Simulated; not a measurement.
# MnRh at several levels of theory

One geometry, relaxed with PBE, and single points on it; plane waves with PAW potentials, scalar-relativistic unless the row names spin-orbit coupling. Collinear spin, ending at 4.1 μB a primitive cell. Meshes are on the primitive cell of 2 atoms. Gaps are the least over mesh and band path; pressure is positive in compression. Smearing is Gaussian, 0.10 eV.

```cif
data_structure
_symmetry_space_group_name_H-M 'Pm-3m'
_symmetry_Int_Tables_number 221
_cell_length_a 3.0325
_cell_length_b 3.0325
_cell_length_c 3.0325
_cell_angle_alpha 90.000
_cell_angle_beta 90.000
_cell_angle_gamma 90.000
_cell_volume 27.89
loop_
_atom_site_label
_atom_site_type_symbol
_atom_site_symmetry_multiplicity
_atom_site_Wyckoff_symbol
_atom_site_fract_x
_atom_site_fract_y
_atom_site_fract_z
_atom_site_occupancy
Mn1 Mn 1 a 0.00000 0.00000 0.00000 1
Rh1 Rh 1 b 0.50000 0.50000 0.50000 1
```

```tsv
level	cutoff (eV)	k mesh	gap (eV)	pressure (GPa)	largest moment (μB)	rough cost with bands (core-min)
PBE	420	16×16×12	0	0.0	3.46	0.6
```

Task: What do r2SCAN, LDA give on the same cell?

Result:
```json
{"level": "r2SCAN", "cutoff (eV)": "500", "k mesh": "16×16×12", "gap (eV)": "0", "pressure (GPa)": "-1.6", "largest moment (μB)": "3.72", "rough cost with bands (core-min)": "1.3"}
{"level": "LDA", "cutoff (eV)": "420", "k mesh": "16×16×12", "gap (eV)": "0", "pressure (GPa)": "-14.9", "largest moment (μB)": "3.37", "rough cost with bands (core-min)": "0.7"}
```

The state reached may not be the lowest one. Only parallel moments were tried here.

Hardware for the timed runs behind this: one thread of Intel Xeon 6975P-C (Granite Rapids). The hosts were shared with other jobs. The program was a development build.
